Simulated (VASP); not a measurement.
**GdRh: single point with PBE**

The system is GdRh.

```xyz
2
Lattice="3.4350 0.0000 0.0000 0.0000 3.4350 0.0000 0.0000 0.0000 3.4350" Properties=species:S:1:pos:R:3 pbc="T T T"
Gd    0.0000    0.0000    0.0000
Rh    1.7175    1.7175    1.7175
```

```
Program             : VASP 6.6.1
Task                : single point
Functional          : PBE
Potentials or basis : VASP PAW PBE potentials, release 64 (Gd, Rh_pv)
Cutoff              : 520 eV
k mesh              : 8 × 8 × 8
Occupations         : gaussian, width 0.1 eV
Spin                : collinear spin, ferromagnetic start
Starting moments    : [7.0, 0.6] μB
```

- Pressure: 2.8 GPa
- Band gap on the k mesh: none (metal or under the smearing width)
- Net moment: 6.99 μB per cell
- Site moments: Gd +6.81; Rh -0.13 μB
- Valence electrons inside the program's atomic spheres: Gd 15.27; Rh 13.85

Levels at points of the mesh, in eV from the Fermi level:
Spin up:
```
           k point  band 16  band 17  band 18  band 19  band 20  band 21  band 22  band 23  band 24  band 25
(0.00, 0.00, 0.00)    -3.92    -3.92    -1.66    -1.66    -1.66     2.02     2.02     6.07     6.07     6.07
(0.50, 0.00, 0.00)    -2.64    -2.47    -1.58    -1.58    -1.14     0.02     0.60     2.14     2.14     5.14
(0.50, 0.50, 0.00)    -3.79    -2.65    -2.65    -0.61     0.17     2.21     2.21     2.71     5.40     5.40
(0.50, 0.50, 0.50)    -2.22    -2.22    -1.28    -1.28    -1.28    -0.56    -0.56     5.13     7.17     7.17
```
Spin down:
```tsv
k point	band 11	band 12	band 13	band 14	band 15	band 16
(0.00, 0.00, 0.00)	-1.66	-1.66	-1.66	1.07	1.07	1.07
(0.50, 0.00, 0.00)	-1.83	-1.83	-1.53	0.23	0.83	1.25
(0.50, 0.50, 0.00)	-2.58	-0.75	0.24	0.85	0.85	1.09
(0.50, 0.50, 0.50)	-0.83	-0.83	-0.83	-0.70	-0.70	0.73
```

It took 2.4 min on 1 thread of Intel(R) Xeon(R) Platinum 8259CL CPU @ 2.50GHz (Skylake/Cascade Lake) (shared host), peak memory 0.23 GiB.

Caveat: spin-orbit coupling is left out, which moves the levels of the heavy elements; without U or exact exchange the f levels are misplaced, which can shift volumes. The state reached can hang on the start; a lower one may exist.
